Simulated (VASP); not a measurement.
Input of a VASP 6.6.1 run:

Contents of INCAR:

```
SYSTEM = BaO
PREC = Accurate
ENCUT = 520
EDIFF = 1E-7
ISMEAR = 0
SIGMA = 0.1
LREAL = .FALSE.
LASPH = .TRUE.
NELM = 80
ALGO = Normal
ISIF = 2
LWAVE = .FALSE.
LCHARG = .FALSE.
```

Contents of KPOINTS:

```
regular mesh
0
G
  8 8 8
  0 0 0
```

POSCAR

```
BaO
1.0
    0.0000000000      2.7500000000      2.7500000000
    2.7500000000      0.0000000000      2.7500000000
    2.7500000000      2.7500000000      0.0000000000
Ba O
1 1
Cartesian
    0.0000000000      0.0000000000      0.0000000000
    2.7500000000      2.7500000000      2.7500000000
```

Potentials or basis: VASP PAW LDA potentials, release 54 (Ba_sv, O).

Launch:

```sh
$ cat potpaw_LDA.54/Ba_sv/POTCAR potpaw_LDA.54/O/POTCAR > POTCAR
$ mpirun -np 1 vasp_std > vasp.out
```

(1) Estimate the pressure.

(2) Estimate the band gap on the k mesh.

Answers

(1) -0.9 GPa.

(2) 1.75 eV, direct.

Caveat: spin-orbit coupling is left out, which moves the levels of the heavy elements.

Cost: the LDA single point behind this (2 atoms in its input) took 24 s of wall time on one MPI rank of Intel Xeon Platinum 8559C (Emerald Rapids). The host was shared with other jobs.
